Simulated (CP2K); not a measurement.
HfO2 in CP2K: the effect of Hubbard term

Crystal: HfO2.

```
Hf O
1.0
     3.61685    0.00000    0.00000
     1.80843    3.13229    0.00000
     1.80843    1.04410    2.95315
Hf O
1 2
Direct
  0.00000 0.00000 0.00000
  0.75000 0.75000 0.75000
  0.25000 0.25000 0.25000
```

Measurements of this composition are mostly on another form, of space group No. 14.

Alike in all runs:

| Item | Value |
| --- | --- |
| Program | CP2K 2026.2 |
| Task | single point |
| Functional | PBE |
| Potentials or basis | GTH_POTENTIALS Hf GTH-PBE-q12, O GTH-PBE-q6; DZVP-MOLOPT-SR-GTH basis |
| Density cutoff | 8163 eV |
| k mesh | 7 × 7 × 7 |
| Occupations | fermi-dirac, width 0.05 eV |
| Spin | no spin polarisation |
| SCF solver | diagonalisation with k points |
| Quickstep method | GPW |
| EPS_DEFAULT | 1.0E-9 |
| EPS_SCF | 1.0E-6 |
| MAX_SCF | 100 |
| SCF_GUESS | ATOMIC |
| k points reduced by the point group | yes |
| Mesh centred on Gamma | yes |

| Hubbard term | gap on the mesh (eV) |
| --- | --- |
| none | 3.97 |
| Hf d U = 2.0 eV | 4.52 |
| Hf d U = 4.0 eV | ? |
| Hf d U = 6.0 eV | 5.53 |
| Hf d U = 8.0 eV | 5.53 |

Question: What does the run with Hubbard term Hf d U = 4.0 eV give?

Answer: gap on the mesh 5.07 eV.

Worked out: A parabola through the other rows of the gap on the mesh, of slope 0.207 eV per eV there, gives 5.12 eV, against the run's 5.07.

Caveats: spin-orbit coupling is left out, which moves the levels of the heavy elements; an odd mesh through Γ misses points on the zone boundary, where band edges often lie; the basis of atomic orbitals isn't converged, which shifts pressures, moduli and gaps; this program's U acts on Mulliken populations of all basis functions of the shell, so it isn't the U of plane-wave codes (some runs); energies scatter by some meV and the pressure isn't listed (some runs); the run breaks the cell's symmetry a little (some runs).

A gap of «none» marks a metal or a gap under the smearing width.

Wall time of the runs with 3 atoms in the input: PBE single point, 45 s; PBE+U single point (4 runs), 47 to 48 s each. They ran on one thread of Arm Neoverse V2. Launch command: `OMP_NUM_THREADS=1 cp2k.psmp -i hfo2_scf.inp -o hfo2_scf.out`. This isn't a like-for-like benchmark. The hosts were shared with other jobs.
